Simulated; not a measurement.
CrBr2:

```xyz
3
Lattice="3.7447 -1.8311 0.0000 3.7447 1.8311 0.0000 -0.7268 0.0000 6.4659" Properties=species:S:1:pos:R:3 pbc="T T T"
Br    2.0956    0.0000    4.9579
Br    4.6669    0.0000    1.5080
Cr    0.0000    0.0000    0.0000
```

The cell is a database's computed one.

```yaml
Program: an electronic-structure code
Task: relaxation of cell and atoms
Functional: LDA
Potentials_or_basis: built-in PAW
Cutoff: "420 eV (not typed: the program's choice for these potentials)"
k_mesh: 8 × 8 × 4
Occupations: fermi-dirac, width 0.05 eV
Spin: collinear spin, ferromagnetic start
Starting_moments: "[0.0, 0.0, 3.0] μB"
```

At the start: volume 29.56 Å³/atom.

Where does the relaxation end?

It ends after 9 steps and the volume is 23.80 Å³/atom (-19.5 %); space group C2/m (No. 12, to 0.05 Å); moment 4.00 μB per cell.

Step by step:
| step | energy change (eV) | largest force (eV/Å) | volume (Å³) |
| --- | --- | --- | --- |
| 1 | 0.0000 | 0.5786 | 88.67 |
| 2 | -0.1361 | 0.2795 | 80.14 |
| 3 | -0.1681 | 0.0738 | 75.29 |
| 4 | -0.1803 | 0.0274 | 71.90 |
| 5 | -0.1846 | 0.0927 | 71.25 |
| 6 | -0.1857 | 0.0171 | 72.14 |
| 7 | -0.1867 | 0.0083 | 71.55 |
| 8 | -0.1868 | 0.0016 | 71.40 |
| 9 | -0.1838 | 0.0019 | 71.40 |

Final structure:
```
Br Cr
1.0
     3.33998   -1.79560    0.08327
     3.33998    1.79560    0.08327
    -0.50451    0.00000    5.94033
Br Cr
2 1
Direct
  0.34261 0.34261 0.75432
  0.65739 0.65739 0.24568
  0.00000 0.00000 0.00000
```

Caveat: the volume moved by over 15 %; the plane-wave basis is chosen anew once the cell has moved, so the energies of steps on either side of that aren't comparable; the PAW data sets come from PBE, with cores solved anew for the run's functional, which leaves a small shift of forces and pressure.

Timing: the LDA cell relaxation behind this (3 atoms in its input) took 51 s on 2 threads of Intel Xeon Platinum 8488C (Sapphire Rapids), with a peak memory of 0.54 GiB. Command: `dft run input.yaml --threads 2 --pin off --max-ram 5632MiB --backend cpu --events-out ev --progress --plain --runs-dir out`. The host was shared, so the time is rough. The program was a development build.
